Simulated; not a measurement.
Write the native input for the program that does the following.

* Task: single point
* Functional: PBE
* Potentials or basis: built-in PAW
* Cutoff: 420 eV (not typed: the program's choice for these potentials)
* k mesh: 7 × 7 × 5
* Occupations: fermi-dirac, width 0.05 eV
* Spin: collinear spin, ferromagnetic start
* Starting moments: [0.0, 0.0, 4.0, 4.0, 0.0, 0.0] μB

Crystal: MnAlGe.

```
Ge Mn Al
1.0
     3.91400    0.00000    0.00000
     0.00000    3.91400    0.00000
     0.00000    0.00000    5.93300
Ge Mn Al
2 2 2
Direct
  0.00000 0.50000 0.72000
  0.50000 0.00000 0.28000
  0.50000 0.50000 0.00000
  0.00000 0.00000 0.00000
  0.00000 0.50000 0.27300
  0.50000 0.00000 0.72700
```

One way to write it, as run:

input.yaml

```yaml
crystal:
  lattice:
    - [3.914, 0.0, 0.0]
    - [0.0, 3.914, 0.0]
    - [0.0, 0.0, 5.933]
  atoms:
    - { symbol: Ge, position: [0.0, 0.5, 0.72] }
    - { symbol: Ge, position: [0.5, 0.0, 0.28] }
    - { symbol: Mn, position: [0.5, 0.5, 0.0], spin: 4.0 }
    - { symbol: Mn, position: [0.0, 0.0, 0.0], spin: 4.0 }
    - { symbol: Al, position: [0.0, 0.5, 0.273] }
    - { symbol: Al, position: [0.5, 0.0, 0.727] }
hamiltonian:
  xc: pbe
  pseudopotentials: { kind: paw }
magnetization:
  spin_polarized: true
kpoints:
  mp_grid: { grid: [7, 7, 5] }
scf:
  occupations: { method: fermi_dirac, width: 0.05 }
output:
  forces: true
  stress: true
  eigenvalues: true
```

Potentials or basis: built-in PAW.

Command:

```console
$ dft run input.yaml --threads 2 --pin off --max-ram 5120MiB --backend cpu --events-out ev --progress --plain --runs-dir out
```

It gave:

```json
{
  "Pressure": "-1.1 GPa",
  "Largest force": "0.892 eV/Å",
  "Band gap on the k mesh": "none (metal or under the smearing width)",
  "Net moment": "3.46 μB per cell",
  "Absolute moment": "3.98 μB per cell",
  "Site moments": "Ge -0.05; Mn +1.76; Al -0.02 μB"
}
```

Run time: 9.8 s on 2 threads of Arm Neoverse V2, with other jobs on the host, peak memory 0.56 GiB.
